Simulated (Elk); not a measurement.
## Where the states of Sc lie

```yaml
crystal:
  lattice:
    - [0.00000, 2.32685, 2.32685]
    - [2.32685, 0.00000, 2.32685]
    - [2.32685, 2.32685, 0.00000]
  atoms:
    - { symbol: Sc, position: [0.00000, 0.00000, 0.00000] }
```

The conventional cell has a = 4.654 Å, b = 4.654 Å, c = 4.654 Å, α = 90.00°, β = 90.00°, γ = 90.00°. Sc (atom 1) is surrounded by 12 Sc at 3.29 Å.

The cell is the one relaxed in the Materials Project (mp-36), not relaxed further here; entries there can be hypothetical.

Spin polarisation is left out, and whether a magnetic state lies lower isn't shown here.

Computed with DFT, PBE, all-electron APW+lo, Dirac cores, scalar-relativistic bands in Elk 11.2.3 with local patches.

Settings: a Γ-centred 12×12×12 k mesh, Fermi–Dirac smearing of 0.0544 eV, R·Kmax = 8 on the mean sphere radius, lmax = 10, no spin polarisation; no run of a second program bears this one out, and levels, gaps and moments can depend on Elk's basis and start.

States per eV and cell, averaged over 0.6 eV, from -5.5 to 5.9 eV, with energies (bin centres) from the Fermi level; empty bins are left out. The partial columns, the largest 4 alone, are parts inside the muffin-tin spheres by angular momentum, or the part between the spheres (interstitial), summed over atoms of an element.

```csv
E (eV),total,Sc d,interstitial,Sc p,Sc s
-5.3,0.01,0.00,0.00,0.00,0.00
-4.8,0.07,0.00,0.06,0.00,0.02
-4.2,0.14,0.00,0.11,0.00,0.03
-3.6,0.21,0.00,0.16,0.01,0.04
-3.0,0.28,0.01,0.21,0.01,0.04
-2.4,0.39,0.04,0.28,0.02,0.05
-1.9,0.65,0.12,0.43,0.03,0.07
-1.3,0.98,0.29,0.59,0.04,0.06
-0.7,1.04,0.42,0.55,0.04,0.02
-0.1,1.97,0.92,0.95,0.10,0.01
0.5,1.78,0.93,0.76,0.08,0.00
1.0,1.85,1.08,0.69,0.07,0.01
1.6,1.64,1.18,0.43,0.02,0.00
2.2,1.84,1.44,0.38,0.01,0.00
2.8,1.87,1.52,0.33,0.01,0.00
3.3,2.35,2.06,0.28,0.01,0.00
3.9,1.92,1.70,0.20,0.02,0.01
4.5,0.82,0.63,0.15,0.03,0.01
5.1,0.58,0.38,0.15,0.04,0.01
5.7,0.30,0.17,0.10,0.03,0.01
```

(1) Which of the resolved shells contributes most within 0.3 eV of the Fermi level?

## Answers

(1) Sc d, with 47 % of all states there; Sc p follows with 5 %.

Time and hardware: the Elk run behind this took 17 s of wall time on one thread of Intel Xeon Platinum 8488C (Sapphire Rapids). Command: `OMP_NUM_THREADS=1 elk`. The host was shared, so the time is rough.
